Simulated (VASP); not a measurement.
# SnS in VASP: Born charges and dielectric tensor with LDA

Aim: the Born charges and dielectric tensor of SnS with LDA.

All numbers are computed with VASP 6.6.1; they aren't measurements. Logs are shortened: lines on timing, memory, paths and dates and some standing lists are left out, and cuts for length are marked.

### Step 1. Starting point

The cell holds a slab with vacuum, 4 atoms: a = 4.008 Å, b = 4.009 Å, c = 10.899 Å, α = 81.74°, β = 89.02°, γ = 90.00°.

### Step 2. Born charges and dielectric tensor, LDA

INCAR reads:

```
SYSTEM = SnS
ALGO = Normal
EDIFF = 1E-8
ENCUT = 600
IBRION = 8
ISIF = 2
ISMEAR = 0
LASPH = .True.
LCHARG = .False.
LEPSILON = .True.
LREAL = .False.
LWAVE = .False.
NELM = 100
NSW = 1
PREC = Accurate
SIGMA = 0.02
```

KPOINTS reads:

```
k-points
0
Gamma
  4 4 1
  0 0 0
```

POSCAR reads:

```
SnS
1.0
    4.0075700000     -0.0004700000      0.0118600000
    0.0001500000      4.0087600000      0.0107600000
    0.1548600000      1.5361700000     10.7894600000
Sn S
2 2
Direct
    0.2554600000      0.3012000000      0.3668600000
    0.7445400000      0.6988000000      0.6331400000
    0.2453700000      0.2102700000      0.6022000000
    0.7546300000      0.7897300000      0.3978000000
```

Potentials or basis: VASP PAW LDA potentials, release 64 (Sn_d, S).

The run is started by

```console
cat potpaw_LDA.64/Sn_d/POTCAR potpaw_LDA.64/S/POTCAR > POTCAR
mpirun -np 1 vasp_std > vasp.out
```

OUTCAR:

```text
SYSTEM = SnS
   EDIFF = 1E-8
   ENCUT = 600
   IBRION = 8
   ISIF = 2
   ISMEAR = 0
   LASPH = .True.
   LEPSILON = .True.
   LREAL = .False.
   NELM = 100
   NSW = 1
   PREC = Accurate

 ion  position               nearest neighbor table
   1  0.255  0.301  0.367-   3 2.54   4 2.85   4 2.85   4 2.85   4 2.86
   2  0.745  0.699  0.633-   4 2.54   3 2.85   3 2.85   3 2.85   3 2.86
   3  0.245  0.210  0.602-   1 2.54   2 2.85   2 2.85   2 2.85   2 2.86
   4  0.755  0.790  0.398-   2 2.54   1 2.85   1 2.85   1 2.85   1 2.86

  LATTYP: Found a triclinic cell.
 ALAT       =    11.0597472929
 B/A-ratio  =     0.3624652840
 C/A-ratio  =     0.3623579699
 COS(alpha) =     0.0000719160
 COS(beta)  =     0.0168989068
 COS(gamma) =     0.2209493579

  Lattice vectors:

 A1 = (   0.1547100000,  -2.4725900000,  10.7787000000)
 A2 = (  -0.0001500000,  -4.0087600000,  -0.0107600000)
 A3 = (   4.0075700000,  -0.0004700000,   0.0118600000)

Analysis of symmetry for initial positions (statically):
=====================================================================
 Subroutine PRICEL returns:
 Original cell was already a primitive cell.

 Routine SETGRP: Setting up the symmetry group for a
 triclinic supercell.

 Subroutine GETGRP returns: Found  2 space group operations
 (whereof  2 operations were pure point group operations)
 out of a pool of  2 trial point group operations.

The static configuration has the point symmetry S_2 .

Analysis of symmetry for dynamics (positions and initial velocities):
=====================================================================
 Subroutine PRICEL returns:
 Original cell was already a primitive cell.

 Routine SETGRP: Setting up the symmetry group for a
 triclinic supercell.

 Subroutine GETGRP returns: Found  2 space group operations
 (whereof  2 operations were pure point group operations)
 out of a pool of  2 trial point group operations.

The dynamic configuration has the point symmetry S_2 .

 Subroutine INISYM returns: Found  2 space group operations
 (whereof  2 operations are pure point group operations),
 and found     1 'primitive' translations

----------------------------------------------------------------------------------------

                                     Primitive cell

  volume of cell :     173.2632

  direct lattice vectors                    reciprocal lattice vectors
     4.007570000 -0.000470000  0.011860000     0.249538368  0.000000276 -0.003581638
     0.000150000  4.008760000  0.010760000     0.000134420  0.249549063 -0.035531954
     0.154860000  1.536170000 10.789460000    -0.000274432 -0.000248868  0.092722416

  length of vectors
     4.007587577  4.008774443 10.899369109     0.249564071  0.252066009  0.092723156

  position of ions in fractional coordinates (direct lattice)
     0.255460000  0.301200000  0.366860000
[... 454 lines left out ...]

[... ionic steps 4 to 9 ...]

--------------------------------------- Ionic step       10  -------------------------------------------

------------------------ aborting loop because EDIFF is reached ----------------------------------------

--------------------------------------- Ionic step       11  -------------------------------------------

------------------------ aborting loop because EDIFF is reached ----------------------------------------

--------------------------------------- Ionic step       12  -------------------------------------------

 Free energy of the ion-electron system (eV)
  ---------------------------------------------------
  ---------------------------------------------------
  free energy    TOTEN  =        -0.12579560 eV

  energy without entropy =       -0.12579560

------------------------ aborting loop because EDIFF is reached ----------------------------------------

 INTERNAL STRAIN TENSOR  FOR ION    3  DIRECTION 3   (eV/Angst):
 -----------------------------------------------------------------------------
     0.29267  0.01302  0.02061
     0.01295  0.29094  0.00817
     0.06154  0.02589-14.74082

 MACROSCOPIC STATIC DIELECTRIC TENSOR (including local field effects in DFT)
 ------------------------------------------------------
           8.526556    -0.000566     0.019963
          -0.000564     8.528436     0.031195
           0.019959     0.031200     2.017287
 ------------------------------------------------------

 PIEZOELECTRIC TENSOR (including local field effects)  for field in x, y, z        (e  Angst)
          XX          YY          ZZ          XY          YZ          ZX
  --------------------------------------------------------------------------------
  x     0.00000     0.00000     0.00000     0.00000     0.00000     0.00000
  y     0.00000     0.00000     0.00000     0.00000     0.00000     0.00000
  z     0.00000     0.00000     0.00000     0.00000     0.00000     0.00000

 PIEZOELECTRIC TENSOR (including local field effects)  for field in x, y, z        (C/m^2)
          XX          YY          ZZ          XY          YZ          ZX
  --------------------------------------------------------------------------------
  x     0.00000     0.00000     0.00000     0.00000     0.00000     0.00000
  y     0.00000     0.00000     0.00000     0.00000     0.00000     0.00000
  z     0.00000     0.00000     0.00000     0.00000     0.00000     0.00000

 BORN EFFECTIVE CHARGES (including local field effects) (in |e|, cummulative output)
 ---------------------------------------------------------------------------------
 ion    1
    1     4.44210     0.00017     0.01163
    2     0.00011     4.44496     0.01018
    3     0.01103     0.00519     0.36112
 ion    2
    1     4.44210     0.00017     0.01163
    2     0.00011     4.44496     0.01018
    3     0.01103     0.00519     0.36112
 ion    3
    1    -4.44210    -0.00017    -0.01163
    2    -0.00011    -4.44496    -0.01018
    3    -0.01103    -0.00519    -0.36112
 ion    4
    1    -4.44210    -0.00017    -0.01163
    2    -0.00011    -4.44496    -0.01018
    3    -0.01103    -0.00519    -0.36112

 INTERNAL STRAIN TENSOR FOR ION    4 for displacements in x,y,z  (eV/Angst):
          X           Y           Z          XY          YZ          ZX
  --------------------------------------------------------------------------------
  x     0.04056     0.03236     0.00295     0.03754     0.14306     3.25705
  y     0.01175     0.01951     0.00147     0.03363     3.35414    -0.13458
  z    -0.29267    -0.29094    14.74082    -0.01295    -0.02589    -0.02061

 SECOND DERIVATIVES (NOT SYMMETRIZED)
 ------------------------------------
               1X          1Y          1Z          2X          2Y          2Z          3X          3Y          3Z          4X          4Y          4Z
  1X    -0.376576   -0.012006    0.017431    0.441576    0.008225    0.004521   -0.435297    0.001109   -0.019224    0.370297    0.002672   -0.002727
  1Y    -0.011007   -0.378878    0.019823    0.006890    0.444324    0.002703    0.001218   -0.435244   -0.017740    0.002899    0.369798   -0.004786
  1Z     0.017488    0.019707   -7.669222    0.006208    0.004177   -0.492582   -0.007489   -0.005274    6.796100   -0.016207   -0.018610    1.365704
  2X     0.441576    0.008225    0.004521   -0.376576   -0.012006    0.017431    0.370297    0.002672   -0.002727   -0.435297    0.001109   -0.019224
  2Y     0.006890    0.444324    0.002703   -0.011007   -0.378878    0.019823    0.002899    0.369798   -0.004786    0.001218   -0.435244   -0.017740
  2Z     0.006208    0.004177   -0.492582    0.017488    0.019707   -7.669222   -0.016207   -0.018610    1.365704   -0.007489   -0.005274    6.796100
  3X    -0.429144   -0.000272   -0.014024    0.375549    0.001272   -0.011752   -2.029160   -0.001521    0.014659    2.082755    0.000521    0.011117
  3Y    -0.000259   -0.431938   -0.005657    0.001347    0.371586   -0.010628   -0.001598   -2.027743    0.007280    0.000509    2.088096    0.009005
  3Z    -0.014030   -0.011086    6.788488   -0.006664   -0.006543    1.357985    0.004095    0.003541   -7.172754    0.016598    0.014088   -0.973719
  4X     0.375549    0.001272   -0.011752   -0.429144   -0.000272   -0.014024    2.082755    0.000521    0.011117   -2.029160   -0.001521    0.014659
  4Y     0.001347    0.371586   -0.010628   -0.000259   -0.431938   -0.005657    0.000509    2.088096    0.009005   -0.001598   -2.027743    0.007280
  4Z    -0.006664   -0.006543    1.357985   -0.014030   -0.011086    6.788488    0.016598    0.014088   -0.973719    0.004095    0.003541   -7.172754

 Eigenvectors and eigenvalues of the dynamical matrix
 ----------------------------------------------------

   1 f  =    8.882298 THz    55.809126 2PiTHz  296.281579 cm-1    36.734218 meV
             X         Y         Z           dx          dy          dz
      1.080631  1.770878  3.964492     0.000859    0.000825   -0.326333
      3.081949  3.773582  6.847588     0.000859    0.000825   -0.326333
      1.076626  1.767888  6.502585    -0.001802   -0.001347    0.627296
      3.085954  3.776572  4.309495    -0.001802   -0.001347    0.627296
[... 71 lines left out ...]
  12 f/i=    0.774621 THz     4.867088 2PiTHz   25.838577 cm-1     3.203574 meV
             X         Y         Z           dx          dy          dz
      1.080631  1.770878  3.964492     0.100159   -0.325626   -0.011189
      3.081949  3.773582  6.847588     0.100159   -0.325626   -0.011189
      1.076626  1.767888  6.502585    -0.163530    0.597534   -0.004717
      3.085954  3.776572  4.309495    -0.163530    0.597534   -0.004717

--------------------------------------------------------------------------------------------------------

 MACROSCOPIC STATIC DIELECTRIC TENSOR IONIC CONTRIBUTION
 ------------------------------------------------------
           0.000000     0.000000    -0.000077
           0.000000     0.000000    -0.000064
          -0.000077    -0.000064     0.033396
 ------------------------------------------------------

 ELASTIC MODULI CONTR FROM IONIC RELAXATION (kBar)
 Direction    XX          YY          ZZ          XY          YZ          ZX
 --------------------------------------------------------------------------------
 XX        -181.0778   -180.3165   -108.2246      1.4944      3.1379      3.4304
 YY        -180.3165   -179.8882   -107.9020      1.3522      5.7079      1.5800
 ZZ        -108.2246   -107.9020   -729.4081      1.5310      4.5411      3.1826
 XY           1.4944      1.3522      1.5310     -0.2054      1.1233     -0.0411
 YZ           3.1379      5.7079      4.5411      1.1233    -75.3786      9.8306
 ZX           3.4304      1.5800      3.1826     -0.0411      9.8306    -73.8126
 --------------------------------------------------------------------------------

 PIEZOELECTRIC TENSOR IONIC CONTR  for field in x, y, z        (C/m^2)
          XX          YY          ZZ          XY          YZ          ZX
  --------------------------------------------------------------------------------
  x     0.00000     0.00000    -0.00000    -0.00000     0.00000     0.00000
  y    -0.00000    -0.00000     0.00000     0.00000     0.00000    -0.00000
  z    -0.00000    -0.00000    -0.00000     0.00000    -0.00000     0.00000
```

Run time: 12 min. Hardware: 1 thread of Intel Xeon 6975P-C (Granite Rapids), shared host; peak memory 0.4 GiB.

Results:

* Band gap on the k mesh: 1.38 eV, direct
* Electronic dielectric tensor (diagonal): 8.53, 8.53, 2.02
* Born charges (mean of the diagonal): Sn +3.08; S -3.08 e
* Highest phonon frequency at Γ, LO-TO splitting left out: 296 cm⁻¹
* Most unstable mode: 26i cm⁻¹

Levels at points of the mesh, in eV from the valence-band top:
```csv
k point,band 16,band 17,band 18,band 19,band 20,band 21,band 22,band 23,band 24
"(0.00, 0.00, 0.00)",-3.44,-3.44,-1.95,-1.94,0.00,1.38,3.47,3.76,4.93
"(0.50, 0.00, 0.00)",-2.58,-1.84,-1.84,-0.34,-0.33,1.87,1.87,2.53,2.54
"(0.00, 0.50, 0.00)",-2.58,-1.84,-1.84,-0.34,-0.33,1.87,1.88,2.53,2.54
"(0.50, 0.50, 0.00)",-5.42,-3.62,-3.62,-1.78,-1.78,4.01,4.01,4.41,4.42
```

Phonon frequencies in cm⁻¹ (negative: imaginary):
```
              q point                             frequencies
(0.000, 0.000, 0.000)  -26 -25 0 1 1 38 39 67 188 188 254 296
```

Electronic dielectric tensor:
```
8.53 0.00 0.02
0.00 8.53 0.03
0.02 0.03 2.02
```

Born effective charge tensors (e):
atom 1, Sn
```
4.44 0.00 0.01
0.00 4.44 0.01
0.01 0.01 0.36
```
atom 2, Sn
```
4.44 0.00 0.01
0.00 4.44 0.01
0.01 0.01 0.36
```
atom 3, S
```
-4.44  0.00 -0.01
 0.00 -4.44 -0.01
-0.01 -0.01 -0.36
```
atom 4, S
```
-4.44  0.00 -0.01
 0.00 -4.44 -0.01
-0.01 -0.01 -0.36
```

Caveat: some modes are imaginary; spin-orbit coupling is left out, which moves the levels of the heavy elements.
